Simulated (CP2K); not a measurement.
Write the native input for CP2K 2026.2 that does the following.

```yaml
Task: band structure
Functional: PBEsol
Potentials_or_basis: POTENTIAL_UZH Ti GTH-PBE-q12, O GTH-PBE-q6; TZVP-MOLOPT-PBE-GTH basis
Density_cutoff: 8163 eV
k_mesh: 10 × 10 × 8
Occupations: fermi-dirac, width 0.1 eV
Spin: no spin polarisation
SCF_solver: diagonalisation with k points
Quickstep_method: GPW
EPS_DEFAULT: 1.0E-9
EPS_SCF: 1.0E-6
MAX_SCF: 100
SCF_GUESS: ATOMIC
k_points_reduced_by_the_point_group: yes
Mesh_centred_on_Gamma: yes
CHOLESKY: OFF
EPS_EIGVAL: 1.0E-7
MIXING_METHOD: BROYDEN_MIXING
MIXING_ALPHA: 0.4
NBUFFER: 8
NGRIDS: 5
Basis_sets: Ti TZVP-MOLOPT-PBE-GTH-q12, O TZVP-MOLOPT-PBE-GTH-q6
Potentials: Ti GTH-PBE-q12 of POTENTIAL_UZH, O GTH-PBE-q6 of POTENTIAL_UZH
ADDED_MOS: "[13]"
Points_a_segment_of_the_path_NPOINTS: 6
Bands_added_on_the_path: 2
REL_CUTOFF_Ry: 60 Ry
MIXING_BETA_1/bohr: 1.5 1/bohr
CUTOFF_of_the_grids: 600 Ry
```

The system is TiO.

```
Ti O
1.0
     3.03100    0.00000    0.00000
    -1.51550    2.62492    0.00000
     0.00000    0.00000    3.23770
Ti O
1 1
Direct
  0.66667 0.33333 0.00000
  0.00000 0.00000 0.50000
```

The input as run:

tio_bands.inp

```
&GLOBAL
  PROJECT tio_bands
  RUN_TYPE ENERGY_FORCE
  PRINT_LEVEL LOW
&END GLOBAL
&FORCE_EVAL
  METHOD QS
  STRESS_TENSOR ANALYTICAL
  &DFT
    BASIS_SET_FILE_NAME BASIS_MOLOPT_UZH
    POTENTIAL_FILE_NAME POTENTIAL_UZH
    &MGRID
      CUTOFF 600
      REL_CUTOFF 60
      NGRIDS 5
    &END MGRID
    &QS
      METHOD GPW
      EPS_DEFAULT 1.0E-9
    &END QS
    &KPOINTS
      SCHEME MONKHORST-PACK 10 10 8
      GAMMA_CENTERED T
      SYMMETRY T
      SYMMETRY_BACKEND SPGLIB
    &END KPOINTS
    &SCF
      SCF_GUESS ATOMIC
      EPS_SCF 1.0E-6
      MAX_SCF 100
      ADDED_MOS 13
      CHOLESKY OFF
      EPS_EIGVAL 1.0E-7
      &DIAGONALIZATION ON
        ALGORITHM STANDARD
      &END DIAGONALIZATION
      &MIXING ON
        METHOD BROYDEN_MIXING
        ALPHA 0.4
        BETA 1.5
        NBUFFER 8
      &END MIXING
      &SMEAR ON
        METHOD FERMI_DIRAC
        ELECTRONIC_TEMPERATURE [K] 1160.452
      &END SMEAR
    &END SCF
    &XC
      &XC_FUNCTIONAL
        &GGA_X_PBE_SOL
        &END GGA_X_PBE_SOL
        &GGA_C_PBE_SOL
        &END GGA_C_PBE_SOL
      &END XC_FUNCTIONAL
    &END XC
    &PRINT
      &KPOINTS ON
      &END KPOINTS
      &MULLIKEN ON
      &END MULLIKEN
      &MO ON
        ENERGIES T
        OCCUPATION_NUMBERS T
        &EACH
          QS_SCF 0
        &END EACH
        ADD_LAST NUMERIC
      &END MO
      &LOWDIN ON
      &END LOWDIN
      &HIRSHFELD ON
        SHAPE_FUNCTION DENSITY
      &END HIRSHFELD
      &BAND_STRUCTURE
        FILE_NAME bands.bs
        ADDED_MOS 2
        &KPOINT_SET
          UNITS B_VECTOR
          NPOINTS 6
          SPECIAL_POINT GAMMA 0.00000000 0.00000000 0.00000000
          SPECIAL_POINT M 0.50000000 0.00000000 0.00000000
          SPECIAL_POINT K 0.33333333 0.33333333 0.00000000
          SPECIAL_POINT GAMMA 0.00000000 0.00000000 0.00000000
          SPECIAL_POINT A 0.00000000 0.00000000 0.50000000
          SPECIAL_POINT L 0.50000000 0.00000000 0.50000000
          SPECIAL_POINT H 0.33333333 0.33333333 0.50000000
          SPECIAL_POINT A 0.00000000 0.00000000 0.50000000
        &END KPOINT_SET
        &KPOINT_SET
          UNITS B_VECTOR
          NPOINTS 6
          SPECIAL_POINT L 0.50000000 0.00000000 0.50000000
          SPECIAL_POINT M 0.50000000 0.00000000 0.00000000
        &END KPOINT_SET
        &KPOINT_SET
          UNITS B_VECTOR
          NPOINTS 6
          SPECIAL_POINT K 0.33333333 0.33333333 0.00000000
          SPECIAL_POINT H 0.33333333 0.33333333 0.50000000
        &END KPOINT_SET
      &END BAND_STRUCTURE
    &END PRINT
  &END DFT
  &SUBSYS
    &CELL
      A 3.0310000000 0.0000000000 0.0000000000
      B -1.5155000000 2.6249229989 0.0000000000
      C 0.0000000000 0.0000000000 3.2377000000
      PERIODIC XYZ
    &END CELL
    &COORD
      SCALED
      Ti  0.6666666667 0.3333333333 0.0000000000
      O   0.0000000000 0.0000000000 0.5000000000
    &END COORD
    &KIND Ti
      BASIS_SET TZVP-MOLOPT-PBE-GTH-q12
      POTENTIAL GTH-PBE-q12
    &END KIND
    &KIND O
      BASIS_SET TZVP-MOLOPT-PBE-GTH-q6
      POTENTIAL GTH-PBE-q6
    &END KIND
    &PRINT
      &ATOMIC_COORDINATES ON
      &END ATOMIC_COORDINATES
      &CELL ON
      &END CELL
    &END PRINT
  &END SUBSYS
  &PRINT
    &FORCES ON
    &END FORCES
    &STRESS_TENSOR ON
    &END STRESS_TENSOR
  &END PRINT
&END FORCE_EVAL
```

Potentials or basis: POTENTIAL_UZH Ti GTH-PBE-q12, O GTH-PBE-q6; TZVP-MOLOPT-PBE-GTH basis.

Launch:

```sh
$ OMP_NUM_THREADS=1 cp2k.psmp -i tio_bands.inp -o tio_bands.out
```

Results of the run:

```json
{
  "Pressure": "-39.7 GPa",
  "Largest force": "0.023 eV/Å",
  "Band gap on the k mesh": "none (metal or under the smearing width)",
  "Mulliken charges": "Ti +0.96; O -0.96 e",
  "Hirshfeld charges": "Ti +0.22; O -0.22 e"
}
```

Caveat: Mulliken charges move with the basis; the pressure on the cell as given is tens of GPa; the potentials were made for another functional, which shifts forces and pressure; the basis of atomic orbitals isn't converged, which shifts pressures, moduli and gaps; semilocal functionals often make such compounds metallic where correlation or magnetic order opens a gap, which also shifts bond lengths.

Run time: 55 s on 1 thread of Arm Neoverse V2 (shared host), peak memory 0.31 GiB.
